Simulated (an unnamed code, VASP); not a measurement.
**TiC in VASP and in the unnamed code**

The input INCAR:

```
  ALGO = Normal
  EDIFF = 1E-7
  EDIFFG = -0.001
  ENCUT = 600
  GGA = PS
  IBRION = 2
  ISIF = 3
  ISMEAR = -1
  LASPH = True
  LCHARG = False
  LREAL = False
  LWAVE = False
  NELM = 100
  NSW = 80
  PREC = Accurate
  SIGMA = 0.15
```

The input KPOINTS:

```
k-points
0
Gamma
  16 16 16
```

Contents of POSCAR:

```
TiC
1.0
    0.0000000000      2.1466778508      2.1466778508
    2.1466778508      0.0000000000      2.1466778508
    2.1466778508      2.1466778508      0.0000000000
Ti C
1 1
Direct
    0.0000000000      0.0000000000      0.0000000000
    0.5000000000      0.5000000000      0.5000000000
```

Input for the unnamed code:

```yaml
crystal:
  lattice:
    - [0.0, 2.1466778517, 2.1466778517]
    - [2.1466778517, 0.0, 2.1466778517]
    - [2.1466778517, 2.1466778517, 0.0]
  atoms:
    - { symbol: Ti, position: [0.0, 0.0, 0.0] }
    - { symbol: C, position: [0.5, 0.5, 0.5] }
basis:
  ecutwfc: 420
kpoints:
  mp_grid: { grid: [16, 16, 16] }
hamiltonian:
  xc: pbesol
scf:
  occupations: { method: fermi_dirac, width: 0.15 }
output:
  forces: true
  stress: true
  eigenvalues: true
  write_density: true
  write_potential: true
  elf: true
  volumetric_format: npy
relax:
  adjacent_minimum: "off"
  f_tol: 0.001
  max_steps: 60
  cell: { stress_tol: 0.01 }
```

Alike in both runs: task relaxation of cell and atoms; functional PBEsol; k mesh 16 × 16 × 16; occupations fermi-dirac, width 0.15 eV; no spin polarisation.

|  | VASP | unnamed code |
| --- | --- | --- |
| version | VASP 6.6.1 | unnamed code |
| potentials or method | VASP PAW PBE potentials, release 64 (Ti_sv, C) | scalar-relativistic, plane waves, PAW |
| plane-wave cutoff (eV) | 600 | 420 |
| valence electrons in the cell | 16 | 16 |

|  | VASP | unnamed code | unnamed code less VASP |
| --- | --- | --- | --- |
| gap on the k mesh at the Fermi level, each at its own relaxed structure (eV) | none | none | - |
| relaxed volume (Å³/atom) | 9.90 | 9.89 | -0.006 |
| relaxed cell length with the largest relative difference (Å) | 3.037 | 3.036 | -0.0007 |

A gap of «none» marks a metal or a gap that the smearing closes.

Caveats: the PAW data sets were made with another functional, which shifts forces and pressure a little (VASP).

How long it took:

|  | VASP | unnamed code |
| --- | --- | --- |
| wall time | not given | 3.3 s |
| run on | 1 core | 4 threads |
| processor | AMD EPYC 9R45 (Zen 5) | Intel Xeon Platinum 8259CL (Skylake/Cascade Lake) |
| launch command | `mpirun -np 1 vasp_std > vasp.out` | `dft run input.yaml --threads 4 --pin off --max-ram 10240MiB --backend cpu --events-out ev --progress --plain --runs-dir out` |

Each run was timed once on a host shared with other jobs, which can slow it. The unnamed code's time covers its whole relaxation, of 3 steps. The unnamed code was a development build. These times show the scale of the cost.
